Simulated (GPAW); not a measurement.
# CsBr (Pm-3m) in GPAW: reference runs

How does CsBr come out in PBE? The cell is run as given and disturbed.

Program: GPAW 26.7.0. These are calculated values, not measurements. Logs are shortened: lines on timing, memory, paths and dates and some standing lists are left out, and cuts for length are marked. The log counts tension as positive stress, the text compression.

### Step 1. The crystal as given

The structure is cubic, space group Pm-3m (No. 221). Conventional cell: a = 4.326 Å, b = 4.326 Å, c = 4.326 Å, α = 90.00°, β = 90.00°, γ = 90.00°. Cs (site symmetry m-3m) is surrounded by 8 Br at 3.75 Å. Br (site symmetry m-3m) has 8 Cs at 3.75 Å as nearest neighbours.

The cell comes from a database or a generator and needn't be the stable form of this composition.

### Step 2. Single point, PBE

run.py reads:

```python
from ase import Atoms
from ase.dft.bandgap import bandgap
from ase.io import write
from ase.units import Bohr, GPa
from gpaw import GPAW, PW
from gpaw.elf import elf_from_dft_calculation

atoms = Atoms(['Cs', 'Br'],
              cell=[[4.32562222, 0.0, 0.0],
                    [0.0, 4.32562222, 0.0],
                    [0.0, 0.0, 4.32562222]],
              scaled_positions=[[0.0, 0.0, 0.0],
                                [0.5, 0.5, 0.5]],
              pbc=True)

calc = GPAW(mode=PW(600),
            xc='PBE',
            kpts={'size': (6, 6, 6), 'gamma': True},
            occupations={'name': 'fermi-dirac', 'width': 0.05},
            nbands=16,
            convergence={'density': 1e-05, 'energy': 1e-05},
            maxiter=150,
            txt='gpaw.txt')
atoms.calc = calc
energy = atoms.get_potential_energy()
forces = atoms.get_forces()
stress = atoms.get_stress()
calc.write('gs.gpw')
write('result.traj', atoms)
print(f'Energy: {energy:.6f} eV')
print('Forces (eV/A):')
print(forces.round(4))
print('Stress (GPa):', (stress / GPa).round(3))
print('Fermi level:', round(calc.get_fermi_level(), 4), 'eV')
print(f'Gap: {bandgap(calc)[0]:.4f} eV, direct: {bandgap(calc, direct=True)[0]:.4f} eV')

# fields on the real-space grid
write('density.cube', atoms, data=calc.get_pseudo_density() * Bohr**3)
write('potential.cube', atoms, data=calc.get_electrostatic_potential())
write('elf.cube', atoms, data=elf_from_dft_calculation(calc).data)
```

Potentials or basis: GPAW PAW data sets (gpaw-data 1.2.1), pw.

On the command line:

```
$ OMP_NUM_THREADS=1 python run.py
```

gpaw.txt:

```text
__  _  _
 | _ |_)|_||  |
 |__||  | ||/\| - 26.7.0

Input parameters:
  mode=PW(ecut=600.0),
  convergence={'density': 1e-05, 'energy': 1e-05},
  kpts=MonkhorstPack(size=(6, 6, 6), gamma=True),
  maxiter=150,
  nbands=16,
  occupations=Occupations(name='fermi-dirac', width=0.05),
  xc=XC(name='PBE')

Diagonalizing LCAO Hamiltonian
Converting LCAO to pw mode
    .----------.
   /|          |
  / |          |
 *  |          |
 |  |   Br     |
 |  .----------.
 | /          /
 |/          /
 Cs---------*

Atoms  # Å, Bohr magnetons
|   | symbol |        x |        y |        z |    initial magnetic moments |
|---|--------|----------|----------|----------|-----------------------------|
| 0 |     Cs | 0.000000 | 0.000000 | 0.000000 | ( 0.0000,  0.0000,  0.0000) |
| 1 |     Br | 2.162811 | 2.162811 | 2.162811 | ( 0.0000,  0.0000,  0.0000) |

Unit cell  # Å
| periodic |        x |        y |        z |  lengths |    angles |
|----------|----------|----------|----------|----------|-----------|
|      yes | 4.325622 | 0.000000 | 0.000000 | 4.325622 | 90.000000 |
|      yes | 0.000000 | 4.325622 | 0.000000 | 4.325622 | 90.000000 |
|      yes | 0.000000 | 0.000000 | 4.325622 | 4.325622 | 90.000000 |

Number of symmetries: 48
Symmetry operations  # r_c * U_cc + t_c -> r_c
|    | kind |            matrix            |
|----|------|------------------------------|
|  0 |  E   |  1, 0, 0,  0, 1, 0,  0, 0, 1 |
|  1 |  σ   |  1, 0, 0,  0, 1, 0,  0, 0,-1 |
|  2 |  σ   |  1, 0, 0,  0, 0, 1,  0, 1, 0 |
|  3 |  C4  |  1, 0, 0,  0, 0, 1,  0,-1, 0 |
|  4 |  C4  |  1, 0, 0,  0, 0,-1,  0, 1, 0 |
|  5 |  σ   |  1, 0, 0,  0, 0,-1,  0,-1, 0 |
|  6 |  σ   |  1, 0, 0,  0,-1, 0,  0, 0, 1 |
|  7 |  C2  |  1, 0, 0,  0,-1, 0,  0, 0,-1 |
|  8 |  σ   |  0, 1, 0,  1, 0, 0,  0, 0, 1 |
|  9 |  C2  |  0, 1, 0,  1, 0, 0,  0, 0,-1 |
| 10 |  C3  |  0, 1, 0,  0, 0, 1,  1, 0, 0 |
| 11 |  S6  |  0, 1, 0,  0, 0, 1, -1, 0, 0 |
| 12 |  S6  |  0, 1, 0,  0, 0,-1,  1, 0, 0 |
| 13 |  C3  |  0, 1, 0,  0, 0,-1, -1, 0, 0 |
| 14 |  C4  |  0, 1, 0, -1, 0, 0,  0, 0, 1 |
| 15 |  S4  |  0, 1, 0, -1, 0, 0,  0, 0,-1 |
| 16 |  C3  |  0, 0, 1,  1, 0, 0,  0, 1, 0 |
| 17 |  S6  |  0, 0, 1,  1, 0, 0,  0,-1, 0 |
| 18 |  σ   |  0, 0, 1,  0, 1, 0,  1, 0, 0 |
| 19 |  C4  |  0, 0, 1,  0, 1, 0, -1, 0, 0 |
| 20 |  C2  |  0, 0, 1,  0,-1, 0,  1, 0, 0 |
| 21 |  S4  |  0, 0, 1,  0,-1, 0, -1, 0, 0 |
| 22 |  S6  |  0, 0, 1, -1, 0, 0,  0, 1, 0 |
| 23 |  C3  |  0, 0, 1, -1, 0, 0,  0,-1, 0 |
| 24 |  S6  |  0, 0,-1,  1, 0, 0,  0, 1, 0 |
| 25 |  C3  |  0, 0,-1,  1, 0, 0,  0,-1, 0 |
| 26 |  C4  |  0, 0,-1,  0, 1, 0,  1, 0, 0 |
| 27 |  σ   |  0, 0,-1,  0, 1, 0, -1, 0, 0 |
| 28 |  S4  |  0, 0,-1,  0,-1, 0,  1, 0, 0 |
| 29 |  C2  |  0, 0,-1,  0,-1, 0, -1, 0, 0 |
| 30 |  C3  |  0, 0,-1, -1, 0, 0,  0, 1, 0 |
| 31 |  S6  |  0, 0,-1, -1, 0, 0,  0,-1, 0 |
| 32 |  C4  |  0,-1, 0,  1, 0, 0,  0, 0, 1 |
| 33 |  S4  |  0,-1, 0,  1, 0, 0,  0, 0,-1 |
| 34 |  S6  |  0,-1, 0,  0, 0, 1,  1, 0, 0 |
| 35 |  C3  |  0,-1, 0,  0, 0, 1, -1, 0, 0 |
| 36 |  C3  |  0,-1, 0,  0, 0,-1,  1, 0, 0 |
| 37 |  S6  |  0,-1, 0,  0, 0,-1, -1, 0, 0 |
| 38 |  σ   |  0,-1, 0, -1, 0, 0,  0, 0, 1 |
| 39 |  C2  |  0,-1, 0, -1, 0, 0,  0, 0,-1 |
| 40 |  σ   | -1, 0, 0,  0, 1, 0,  0, 0, 1 |
| 41 |  C2  | -1, 0, 0,  0, 1, 0,  0, 0,-1 |
| 42 |  C2  | -1, 0, 0,  0, 0, 1,  0, 1, 0 |
| 43 |  S4  | -1, 0, 0,  0, 0, 1,  0,-1, 0 |
| 44 |  S4  | -1, 0, 0,  0, 0,-1,  0, 1, 0 |
| 45 |  C2  | -1, 0, 0,  0, 0,-1,  0,-1, 0 |
| 46 |  C2  | -1, 0, 0,  0,-1, 0,  0, 0, 1 |
| 47 |  i   | -1, 0, 0,  0,-1, 0,  0, 0,-1 |

BZ-sampling:
  Number of BZ points: 216
  Number of IBZ points: 20

  Monkhorst-Pack size: [6, 6, 6]
  Monkhorst-Pack shift: [0.08333333333333333, 0.08333333333333333, 0.08333333333333333]

K-points  # in reciprocal-cell coordinates
|     |                                coordinates |     weight |
|-----|--------------------------------------------|------------|
|   0 | (  0.00000000,   0.00000000,   0.00000000) | 0.00462963 |
|   1 | (  0.16666667,   0.00000000,   0.00000000) | 0.02777778 |
|   2 | (  0.16666667,   0.16666667,   0.00000000) | 0.05555556 |
|   3 | (  0.16666667,   0.16666667,   0.16666667) | 0.03703704 |
|   4 | (  0.33333333,   0.00000000,   0.00000000) | 0.02777778 |
|   5 | (  0.33333333,   0.16666667,   0.00000000) | 0.11111111 |
|   6 | (  0.33333333,   0.16666667,   0.16666667) | 0.11111111 |
|   7 | (  0.33333333,   0.33333333,   0.00000000) | 0.05555556 |
|   8 | (  0.33333333,   0.33333333,   0.16666667) | 0.11111111 |
|   9 | (  0.33333333,   0.33333333,   0.33333333) | 0.03703704 |
| ... |                                            |            |
|  19 | (  0.50000000,   0.50000000,   0.50000000) | 0.00462963 |

Plane wave coefficients: 2730
Cutoff: 600.0 eV

Spin-components: 1 (collinear spins)
Bands:           16
Projectors:      10
Spin-degeneracy: 2
Datatype:        complex128

Parallelization:
  kpt:    1
  domain: 1
  band:   1

Density:
  Valence electrons: 16.0
  Components: 1
  Grid points: [25 25 25]
  Charge: 0.0  # |e|

Potential:
  Grid points: [25 25 25]

species:
  Cs:
    name:    Caesium
    Z:       55.0
    valence: 9
    core:    46
    charge:  0.0  # [|e|]
    compensation charges:
      type: gauss
      rc: 0.33  # [Å]
      lmax: 2
    cutoffs:
      filter: 2.06  # [Å]
      core: 2.51  # [Å]
    projectors
    | kind |    occ | energy [eV] | rcut [Å] |
    |------|--------|-------------|----------|
    |   5s |  2.000 |     -26.706 |    1.164 |
    |   6s |  1.000 |      -2.085 |    1.164 |
    |   5p |  6.000 |     -13.523 |    1.058 |
    |    p |        |      13.688 |    1.058 |
    |    d |        |       0.000 |    1.058 |

    Using partial waves for Cs as LCAO basis

  Br:
    name:    Bromine
    Z:       35.0
    valence: 7
    core:    28
    charge:  0.0  # [|e|]
    compensation charges:
      type: gauss
      rc: 0.35  # [Å]
      lmax: 2
    cutoffs:
      filter: 1.98  # [Å]
      core: 2.38  # [Å]
    projectors
    | kind |    occ | energy [eV] | rcut [Å] |
    |------|--------|-------------|----------|
    |   4s |  2.000 |     -20.121 |    1.111 |
    |   4p |  5.000 |      -7.861 |    1.111 |
    |    s |        |       7.091 |    1.111 |
    |    p |        |      19.351 |    1.111 |
    |    d |        |       0.000 |    1.111 |

    Using partial waves for Br as LCAO basis

Reference energy: -282702.324215  # eV

eigensolver:
  PPCG
  Converge bands: occupied
  niter=2

density mixing:
  MSR1-Mixer
  Pratt-step length: 0.05
  Maximum mixing coefficient: 0.75
  Old densities: 10
  SVD Regularization: 0.005
  Good broyden scale: 1.0
  Trust region scale: 1.0
  Backstep threshold: 4.0
  History deletion threshold: 6.0
  Fourier metric: weight=20.0, sigma=0.015

occupation numbers:
  Fermi-Dirac:
    width: 0.0500  # eV

poisson solver:
  ecut: 4800.0  # eV

xc functional:
  name: PBE with 2 nearest neighbor stencil

convergence criteria:
[... 6 lines left out ...]
|iter     | |      energy | eigst |  dens |
|---------|-|-------------|-------|-------|
|iter:   1| |   -6.338126 | -1.02 |       |
|iter:   2| |   -6.273046 | -3.13 | -1.24 |
|iter:   3| |   -5.980603 | -2.14 | -1.28 |
|iter:   4| |   -5.977010 | -3.71 | -1.75 |
|iter:   5| |   -5.977421 | -4.38 | -2.16 |
|iter:   6| |   -5.977539 | -5.13 | -2.78 |
|iter:   7| |   -5.977550c| -6.29 | -3.40 |
|iter:   8| |   -5.977550c| -7.49c| -4.06 |
|iter:   9| |   -5.977550c| -7.88c| -5.02c|

Converged in 9 steps
Energy contributions relative to reference atoms: (reference = -282702.324215)

Energy contributions:
  Kinetic:           8.024184
  Coulomb:          -7.374362
  Zero:             -0.039007
  External:          0.000000
  Xc:               -6.588366
  Entropy:          -0.000000
  Spinorbit:         0.000000
  ----------------------------
  Free energy:      -5.977550
  Extrapolated:     -5.977550

dipole moment: (-24.327494, -24.327494, -24.327494)  # |e|*Ang

Fermi level: 3.891
Eigenvalues  # (at kpt = [0.000, 0.000, 0.000])
| band index |      eig [eV] | occ [0-2] |
|------------|---------------|-----------|
|          0 |       -17.727 |     2.000 |
|          1 |       -10.257 |     2.000 |
|          2 |        -4.361 |     2.000 |
|          3 |        -4.361 |     2.000 |
|          4 |        -4.361 |     2.000 |
|          5 |         2.057 |     2.000 |
[... 8 lines left out ...]
|         14 |        14.074 |     0.000 |
|         15 |        14.076 |     0.000 |

Gap: 4.420 eV
Transition (v -> c):
  (s=0, k=16, n=7, [0.50, 0.50, 0.00]) -> (s=0, k=0, n=8, [0.00, 0.00, 0.00])
Direct/indirect transitions are different
Direct gap: 4.429 eV
Transition at: (s=0, k=0, n=7, [0.00, 0.00, 0.00])

Forces  # eV/Ang
|       x |       y |       z |
|---------|---------|---------|
| 0.00000 | 0.00000 | 0.00000 |  # Cs   0
| 0.00000 | 0.00000 | 0.00000 |  # Br   1

Stress tensor  # eV/Ang^3
|         x |         y |         z |
|-----------|-----------|-----------|
| -0.004033 | -0.000000 |  0.000000 |
| -0.000000 | -0.004033 |  0.000000 |
|  0.000000 |  0.000000 | -0.004033 |

# Writing to gs.gpw (mode='')
```

Run time: 10 s. Hardware: 1 thread of Arm Neoverse V2, shared host; peak memory 0.17 GiB.

Results:

```yaml
Free_energy: -5.9776 eV
Pressure: 0.6 GPa
Band_gap_on_the_k_mesh: 4.42 eV, indirect (least direct gap 4.43 eV)
```

Caveat: spin-orbit coupling is left out, which moves the levels of the heavy elements.

### Step 3. Single point, PBE (atoms moved at random, drawn with an rms of 0.05 Å)

run.py: that of step 2 with these lines changed.

```diff
@@ -3,5 +3,4 @@
 from ase.io import write
-from ase.units import Bohr, GPa
+from ase.units import GPa
 from gpaw import GPAW, PW
-from gpaw.elf import elf_from_dft_calculation
 
@@ -11,4 +10,4 @@
                     [0.0, 0.0, 4.32562222]],
-              scaled_positions=[[0.0, 0.0, 0.0],
-                                [0.5, 0.5, 0.5]],
+              scaled_positions=[[0.013541, -0.002752, 0.001184],
+                                [0.507335, 0.499789, 0.497194]],
               pbc=True)
@@ -35,6 +34 @@
 print(f'Gap: {bandgap(calc)[0]:.4f} eV, direct: {bandgap(calc, direct=True)[0]:.4f} eV')
-
-# fields on the real-space grid
-write('density.cube', atoms, data=calc.get_pseudo_density() * Bohr**3)
-write('potential.cube', atoms, data=calc.get_electrostatic_potential())
-write('elf.cube', atoms, data=elf_from_dft_calculation(calc).data)
```

Potentials or basis: GPAW PAW data sets (gpaw-data 1.2.1), pw.

On the command line:

```
$ OMP_NUM_THREADS=1 python run.py
```

gpaw.txt:

```text
__  _  _
 | _ |_)|_||  |
 |__||  | ||/\| - 26.7.0

Input parameters:
  mode=PW(ecut=600.0),
  convergence={'density': 1e-05, 'energy': 1e-05},
  kpts=MonkhorstPack(size=(6, 6, 6), gamma=True),
  maxiter=150,
  nbands=16,
  occupations=Occupations(name='fermi-dirac', width=0.05),
  xc=XC(name='PBE')

Diagonalizing LCAO Hamiltonian
Converting LCAO to pw mode
    .----------.
   /|          |
  / |          |
 *  |          |
 |  |   Br     |
 |  Cs---------.
 | /          /
 |/          /
 *----------*

Atoms  # Å, Bohr magnetons
|   | symbol |        x |         y |        z |    initial magnetic moments |
|---|--------|----------|-----------|----------|-----------------------------|
| 0 |     Cs | 0.058573 | -0.011904 | 0.005122 | ( 0.0000,  0.0000,  0.0000) |
| 1 |     Br | 2.194540 |  2.161898 | 2.150673 | ( 0.0000,  0.0000,  0.0000) |

Unit cell  # Å
| periodic |        x |        y |        z |  lengths |    angles |
|----------|----------|----------|----------|----------|-----------|
|      yes | 4.325622 | 0.000000 | 0.000000 | 4.325622 | 90.000000 |
|      yes | 0.000000 | 4.325622 | 0.000000 | 4.325622 | 90.000000 |
|      yes | 0.000000 | 0.000000 | 4.325622 | 4.325622 | 90.000000 |

Number of symmetries: 1
Symmetry operations  # r_c * U_cc + t_c -> r_c
|   | kind |            matrix            |
|---|------|------------------------------|
| 0 |  E   |  1, 0, 0,  0, 1, 0,  0, 0, 1 |

BZ-sampling:
  Number of BZ points: 216
  Number of IBZ points: 112

  Monkhorst-Pack size: [6, 6, 6]
  Monkhorst-Pack shift: [0.08333333333333333, 0.08333333333333333, 0.08333333333333333]

K-points  # in reciprocal-cell coordinates
|     |                                coordinates |     weight |
|-----|--------------------------------------------|------------|
|   0 | (  0.00000000,   0.00000000,   0.00000000) | 0.00462963 |
|   1 | (  0.00000000,   0.00000000,   0.16666667) | 0.00925926 |
|   2 | (  0.00000000,   0.00000000,   0.33333333) | 0.00925926 |
|   3 | (  0.00000000,   0.00000000,   0.50000000) | 0.00462963 |
|   4 | (  0.00000000,   0.16666667,  -0.33333333) | 0.00925926 |
|   5 | (  0.00000000,   0.16666667,  -0.16666667) | 0.00925926 |
|   6 | (  0.00000000,   0.16666667,   0.00000000) | 0.00925926 |
|   7 | (  0.00000000,   0.16666667,   0.16666667) | 0.00925926 |
|   8 | (  0.00000000,   0.16666667,   0.33333333) | 0.00925926 |
|   9 | (  0.00000000,   0.16666667,   0.50000000) | 0.00925926 |
| ... |                                            |            |
| 111 | (  0.50000000,   0.50000000,   0.50000000) | 0.00462963 |

Plane wave coefficients: 2730
Cutoff: 600.0 eV

Spin-components: 1 (collinear spins)
Bands:           16
Projectors:      10
Spin-degeneracy: 2
Datatype:        complex128

Parallelization:
  kpt:    1
  domain: 1
  band:   1

Density:
  Valence electrons: 16.0
  Components: 1
  Grid points: [25 25 25]
  Charge: 0.0  # |e|

Potential:
  Grid points: [25 25 25]

species:
  Cs:
    name:    Caesium
    Z:       55.0
    valence: 9
    core:    46
    charge:  0.0  # [|e|]
    compensation charges:
      type: gauss
      rc: 0.33  # [Å]
      lmax: 2
    cutoffs:
      filter: 2.06  # [Å]
      core: 2.51  # [Å]
    projectors
    | kind |    occ | energy [eV] | rcut [Å] |
    |------|--------|-------------|----------|
    |   5s |  2.000 |     -26.706 |    1.164 |
    |   6s |  1.000 |      -2.085 |    1.164 |
    |   5p |  6.000 |     -13.523 |    1.058 |
    |    p |        |      13.688 |    1.058 |
    |    d |        |       0.000 |    1.058 |

    Using partial waves for Cs as LCAO basis

  Br:
    name:    Bromine
    Z:       35.0
    valence: 7
    core:    28
    charge:  0.0  # [|e|]
    compensation charges:
      type: gauss
      rc: 0.35  # [Å]
      lmax: 2
    cutoffs:
      filter: 1.98  # [Å]
      core: 2.38  # [Å]
    projectors
    | kind |    occ | energy [eV] | rcut [Å] |
    |------|--------|-------------|----------|
    |   4s |  2.000 |     -20.121 |    1.111 |
    |   4p |  5.000 |      -7.861 |    1.111 |
    |    s |        |       7.091 |    1.111 |
    |    p |        |      19.351 |    1.111 |
    |    d |        |       0.000 |    1.111 |

    Using partial waves for Br as LCAO basis

Reference energy: -282702.324215  # eV

eigensolver:
  PPCG
  Converge bands: occupied
  niter=2

density mixing:
  MSR1-Mixer
  Pratt-step length: 0.05
  Maximum mixing coefficient: 0.75
  Old densities: 10
  SVD Regularization: 0.005
  Good broyden scale: 1.0
  Trust region scale: 1.0
  Backstep threshold: 4.0
  History deletion threshold: 6.0
  Fourier metric: weight=20.0, sigma=0.015

occupation numbers:
  Fermi-Dirac:
    width: 0.0500  # eV

poisson solver:
  ecut: 4800.0  # eV

xc functional:
  name: PBE with 2 nearest neighbor stencil

convergence criteria:
- Maximum integral of absolute [dens]ity change: 1e-05 electrons / valence electron
- Maximum [total energy] change in last 3 cyles: 1e-05 eV / valence electron
- Maximum integral of absolute [eigenst]ate change: 4e-08 eV^2 / valence electron
maximum number of iterations: 150

SCF iterations
|iter     | |      energy | eigst |  dens |
|---------|-|-------------|-------|-------|
|iter:   1| |   -6.337615 | -1.02 |       |
|iter:   2| |   -6.272546 | -3.13 | -1.24 |
|iter:   3| |   -5.980181 | -2.14 | -1.28 |
|iter:   4| |   -5.976579 | -3.71 | -1.75 |
|iter:   5| |   -5.976988 | -4.38 | -2.16 |
|iter:   6| |   -5.977106 | -5.13 | -2.78 |
|iter:   7| |   -5.977117c| -6.29 | -3.40 |
|iter:   8| |   -5.977117c| -7.49c| -4.06 |
|iter:   9| |   -5.977117c| -7.88c| -5.02c|

Converged in 9 steps
Energy contributions relative to reference atoms: (reference = -282702.324215)

Energy contributions:
  Kinetic:           8.033709
  Coulomb:          -7.381843
  Zero:             -0.039029
  External:          0.000000
  Xc:               -6.589955
  Entropy:          -0.000000
  Spinorbit:         0.000000
  ----------------------------
  Free energy:      -5.977117
  Extrapolated:     -5.977117

dipole moment: (-22.601228, 23.974642, -24.171996)  # |e|*Ang

Fermi level: 3.886
Eigenvalues  # (at kpt = [0.000, 0.000, 0.000])
| band index |      eig [eV] | occ [0-2] |
|------------|---------------|-----------|
|          0 |       -17.727 |     2.000 |
|          1 |       -10.258 |     2.000 |
|          2 |        -4.361 |     2.000 |
|          3 |        -4.361 |     2.000 |
|          4 |        -4.361 |     2.000 |
|          5 |         2.056 |     2.000 |
|          6 |         2.057 |     2.000 |
|          7 |         2.057 |     2.000 |
|          8 |         6.487 |     0.000 |
|          9 |         7.010 |     0.000 |
|         10 |         7.012 |     0.000 |
|         11 |        11.109 |     0.000 |
|         12 |        11.110 |     0.000 |
|         13 |        11.111 |     0.000 |
|         14 |        14.069 |     0.000 |
|         15 |        14.073 |     0.000 |

Gap: 4.421 eV
Transition (v -> c):
  (s=0, k=19, n=7, [0.00, 0.50, 0.50]) -> (s=0, k=0, n=8, [0.00, 0.00, 0.00])
Direct/indirect transitions are different
Direct gap: 4.430 eV
Transition at: (s=0, k=0, n=7, [0.00, 0.00, 0.00])

Forces  # eV/Ang
|        x |        y |        z |
|----------|----------|----------|
| -0.02048 |  0.00837 | -0.01316 |  # Cs   0
|  0.02046 | -0.00839 |  0.01316 |  # Br   1

Stress tensor  # eV/Ang^3
|         x |         y |         z |
|-----------|-----------|-----------|
| -0.004058 |  0.000016 | -0.000024 |
|  0.000016 | -0.004065 |  0.000010 |
| -0.000024 |  0.000010 | -0.004063 |

# Writing to gs.gpw (mode='')
```

Wall time 47 s (1 thread of Arm Neoverse V2, shared host); peak memory 0.28 GiB.

What came out:

```
Free energy            : -5.9771 eV
Pressure               : 0.7 GPa
Largest force          : 0.026 eV/Å
Band gap on the k mesh : 4.42 eV, indirect (least direct gap 4.43 eV)
```

Forces on the atoms (eV/Å):
```
Cs  -0.020  0.008 -0.013
Br   0.020 -0.008  0.013
```

Caveat: spin-orbit coupling is left out, which moves the levels of the heavy elements.

(Part 1 of 2 ends here.)
